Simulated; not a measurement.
**Ir: from the start to rest**

The start is Ir, a borrowed structure type, volume estimated. Where does it settle when we relax cell and atoms, and what is it like there?

Program: an electronic-structure code. Level of theory: DFT, r2SCAN, no spin polarisation, plane waves, PAW. These are calculated values, not measurements.

### 1 The system as given

It takes space group Fm-3m (No. 225, cubic). Conventional cell: a = 3.942 Å, b = 3.942 Å, c = 3.942 Å, α = 90.00°, β = 90.00°, γ = 90.00°. Ir (site symmetry m-3m) has 12 Ir at 2.79 Å as nearest neighbours.

The coordinates stand in the input below.

It starts from an earlier solution of the starting cell (checkpoint.read).

### 2 The relaxation

input.yaml reads:

```yaml
crystal:
  lattice:
    - [0.0, 1.971056, 1.971056]
    - [1.971056, 0.0, 1.971056]
    - [1.971056, 1.971056, 0.0]
  atoms:
    - { symbol: Ir, position: [0.0, 0.0, 0.0] }
  symmetry: { tolerance: 0.0003 }
kpoints:
  mp_grid: { grid: [15, 15, 15], shift: [0, 0, 0] }
magnetization:
  spin_polarized: false
scf:
  occupations: { method: fermi_dirac }
  lower_state_search: "off"
hamiltonian:
  pseudopotentials: { kind: paw }
  xc: r2scan
basis:
  ecutwfc: 500
  fft_grid_basis: typed
relax:
  max_steps: 40
  cell: { p_target: 0.0 }
  f_tol: 0.03
output:
  forces: true
  stress: true
  eigenvalues: true
  bader: true
  populations: true
  elf: true
  write_potential: true
  volumetric_format: npy
  dos:
    e_range: [-12, 8]
    de: 0.05
    projected: { site_lists: { Ir: [Ir] } }
checkpoint:
  read: saved_state
```

The run is started by

```sh
$ dft run input.yaml --threads 2 --pin off --max-ram 2560MiB --backend cpu --events-out ev --progress --plain --runs-dir out
```

**Question.** What will these runs give? Wanted: moves; energy gained; largest move; cell; volume; pressure at the end; character.

As calculated:

| quantity | value |
| --- | --- |
| moves | 4 |
| energy gained | 88.3 meV/atom |
| largest move | 0.00 Å |
| space group (0.01 Å), before / after | Fm-3m / Fm-3m |
| cell | a = 2.718 Å, b = 2.718 Å, c = 2.718 Å, α = 60.00°, β = 60.00°, γ = 60.00° |
| volume | 14.21 Å³/atom (-7.2 %) |
| pressure at the end | 0.00 GPa |
| character | metal |
| density of states, mean within 0.25 eV of the Fermi level | 0.86 per eV per cell |

The volume shrank by 7.2 %, and the atoms end where they began within the cell; the energy fell by 88.3 meV per atom. It is a metal; within 0.25 eV of the Fermi level the density of states averages 0.86 per eV per cell, mostly Ir d (96 %).

Against the measured lattice constant a of Ir, 3.837 Å (powder; “Phase stability and electronic structure of iridium metal at the megabar range”, 2019, pmc:6586894), the calculated 3.844 Å is off by +0.2 %. 2 values of this kind are on record in papers (3.837 to 3.838 Å); this one was drawn at random among those near their median, those with a stated uncertainty first. The calculation has no thermal expansion or zero-point motion, which count for tenths of a per cent.

**Sources of the measured values.**

Iridium (fcc metal, Fm-3m): electronic spectra and dielectric response

Iridium is a face-centred cubic metal held together largely by a broad, partly filled 5d band that crosses the Fermi level, so its low-energy optical response joins free-carrier and interband parts. Reflectivity of a sputtered polycrystalline film on oxidised silicon at room temperature, analysed by Kramers–Kronig transformation and Drude–Lorentz fitting, gives a bound-charge dielectric constant at zero frequency of 48 ± 10 [3]. This excludes the Drude term and corresponds to the interband part of a calculated response. Because the crystal is cubic, the film gives the same optical information as a single crystal [3]. The interband absorption peaks include those at 1.0, 1.9, 3.1 and 4.2 eV; they are assigned to transitions from occupied to empty 5d bands with the help of a calculated density of states [3].

Valence-band photoemission on iridium powder places the d-band centre at −3.99 eV relative to the Fermi level [4]. The spectrum samples occupied states only, so a centre taken over the whole d band would lie higher.

The empty 5d states appear at the L₃ edge. The fitted white-line maximum of a powder at room temperature is at 11218.1 ± 0.1 eV [1], while the first derivative for a metal foil gives a threshold of 11215.8 eV [2]. The two mark different points of the edge and need not coincide.

For the metallic component of the 4f₇/₂ and 4f₅/₂ core levels, photoemission gives about 61.0 and 64.0 eV in an anodised Ir(Ni) film on glassy carbon [5], and 60.8 and 63.8 eV in a partly oxidised film grown by atomic layer deposition on NiO/Ni/ZrO₂/n-Si [6]. The spin-orbit splitting is 3.0 eV in both.

Sources

[1] "Spin-Orbit Coupling in Iridium-Based 5d Compounds Probed by X-ray Absorption Spectroscopy" (2012, arXiv:1205.6540)
[2] "Iridium Single Atoms to Nanoparticles: Nurturing the Local Synergy with Cobalt‐Oxide Supported Palladium Nanoparticles for Oxygen Reduction Reaction" (2024, doi:10.1002/advs.202404076)
[3] "Dielectric constants of Ir, Ru, Pt, and IrO2: Contributions from bound charges" (2006, arXiv:cond-mat/0607027)
[4] "Sub-10-nm-sized Au@AuxIr1−x metal-core/alloy-shell nanoparticles as highly durable catalysts for acidic water splitting" (2024, doi:10.1093/nsr/nwae056)
[5] "Oxygen Evolution Reaction at IrO2/Ir(Ni) Film Electrodes Prepared by Galvanic Replacement and Anodization: Effect of Precursor Ni Film Thickness" (2019, doi:10.3390/molecules24112095)
[6] "Atomically dispersed iridium catalysts on silicon photoanode for efficient photoelectrochemical water splitting" (2023, doi:10.1038/s41467-023-36335-0)

From “Phase stability and electronic structure of iridium metal at the megabar range”, 2019, pmc:6586894, for a powder of Ir: lattice constant a 3.837 ± 0.001 Å.

Cost: the run behind this needed 19 s (wall time) on 2 threads of Arm Neoverse V1, with a peak memory of 0.37 GiB. The host was shared, so the time is rough. The program was a development build.
